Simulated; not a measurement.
Before relaxation, 1 RuO4 a cell, upright, over a top Si site (Si, Fd-3m (No. 227), (1 0 0) face):

```
Si F Ru O
1.0
     7.66719    0.00000    0.00000
     0.00000    7.66719    0.00000
     0.00000    0.00000   28.50540
Si F Ru O
24 4 1 4
Direct
  0.40651 0.25000 0.33341
  0.40651 0.75000 0.33341
  0.09349 0.25000 0.33341
  0.09349 0.75000 0.33341
  0.50000 0.50000 0.38096
  0.50000 0.00000 0.38096
  0.00000 0.50000 0.38096
  0.00000 0.00000 0.38096
  0.74976 0.50000 0.42458
  0.74976 0.00000 0.42458
  0.25067 0.50000 0.43202
  0.25067 0.00000 0.43202
  0.75876 0.75000 0.47083
  0.75876 0.25000 0.47083
  0.24726 0.75000 0.48071
  0.24726 0.25000 0.48071
  0.98764 0.75000 0.52530
  0.98764 0.25000 0.52530
  0.51230 0.75000 0.52331
  0.51230 0.25000 0.52331
  0.93700 0.00000 0.57219
  0.93700 0.50000 0.57219
  0.64829 0.00000 0.55109
  0.64829 0.50000 0.55109
  0.48495 0.25000 0.28080
  0.48495 0.75000 0.28080
  0.01554 0.25000 0.28074
  0.01554 0.75000 0.28074
  0.01331 0.16534 0.69383
  0.84798 0.24165 0.72846
  0.93700 0.00000 0.65919
  0.17865 0.08902 0.72846
  0.08963 0.33068 0.65919
```

Theory: DFT PBE+D3(BJ), scalar-relativistic, plane waves, PAW. Plane waves to 420 eV, a k mesh through Γ of 2×2×1 on the computed 33-atom cell and Gaussian smearing (0.05 eV); no spin polarisation. The cell repeats along c with a dipole correction in the vacuum.

Atoms 1, 2, 3, 4, 5, 6, 7, 8 (counted from 1) are held. The cell is fixed. Force threshold 0.04 eV/Å.

```csv
step,E − E_final (eV),largest force (eV/Å)
1,4.887,2.461
2,4.737,1.069
3,4.545,1.072
4,4.197,2.135
5,3.764,1.967
6,3.611,2.679
7,3.370,0.454
8,3.220,0.450
9,3.000,0.868
10,2.623,1.114
11,2.258,0.522
12,2.004,0.843
13,1.814,0.679
14,1.656,0.649
15,1.539,0.261
16,1.436,0.343
17,1.357,0.240
18,1.309,0.357
19,1.309,0.288
20,1.279,0.088
21,1.269,0.084
22,1.254,0.266
23,1.242,0.435
24,1.229,0.506
25,1.211,0.481
26,1.190,0.439
27,1.169,0.386
28,1.149,0.311
29,1.132,0.178
30,1.118,0.088
```

Question: What is the final structure?

Answer:
```
CELL_PARAMETERS angstrom
7.66719 0.00000 0.00000
0.00000 7.66719 0.00000
0.00000 0.00000 28.50540
ATOMIC_POSITIONS crystal
Si 0.40651 0.25000 0.33341
Si 0.40651 0.75000 0.33341
Si 0.09349 0.25000 0.33341
Si 0.09349 0.75000 0.33341
Si 0.50000 0.50000 0.38096
Si 0.50000 0.00000 0.38096
Si 0.00000 0.50000 0.38096
Si 0.00000 0.00000 0.38096
Si 0.74511 0.47809 0.42682
Si 0.75091 0.98071 0.42423
Si 0.25244 0.51474 0.43079
Si 0.25133 0.01273 0.43116
Si 0.75811 0.73174 0.47265
Si 0.73108 0.22088 0.47329
Si 0.24645 0.76526 0.47958
Si 0.25790 0.26695 0.47838
Si 0.99295 0.76339 0.52677
Si 0.98843 0.26317 0.51382
Si 0.50917 0.79402 0.52083
Si 0.40776 0.29002 0.55116
Si 0.92481 0.03365 0.56438
Si 0.91076 0.49709 0.56334
Si 0.62076 0.07079 0.54314
Si 0.60633 0.52915 0.54891
F 0.48394 0.25337 0.28072
F 0.48090 0.75308 0.28033
F 0.01760 0.25323 0.28055
F 0.01461 0.75200 0.28087
Ru 0.10582 0.26984 0.64508
O 0.16155 0.27476 0.70087
O 0.00412 0.05827 0.61718
O 0.26963 0.31479 0.59358
O 0.94350 0.44026 0.61802
```

The end is the local minimum or symmetric point that this start leads to. Slab atoms move by up to 1.2 Å, so the face has restacked or been rebuilt, and the fall in energy includes that. The slab is only 6.8 Å thick, so the energy isn't converged with thickness.

An atom lies near a switch of its D3 coefficient C6 between reference coordination numbers, so the dispersion energy changes steeply there and can make or shift the minimum.

Cost: 1 run of about 28 core-minutes, on AMD EPYC 9R45 (Zen 5) (shared hosts).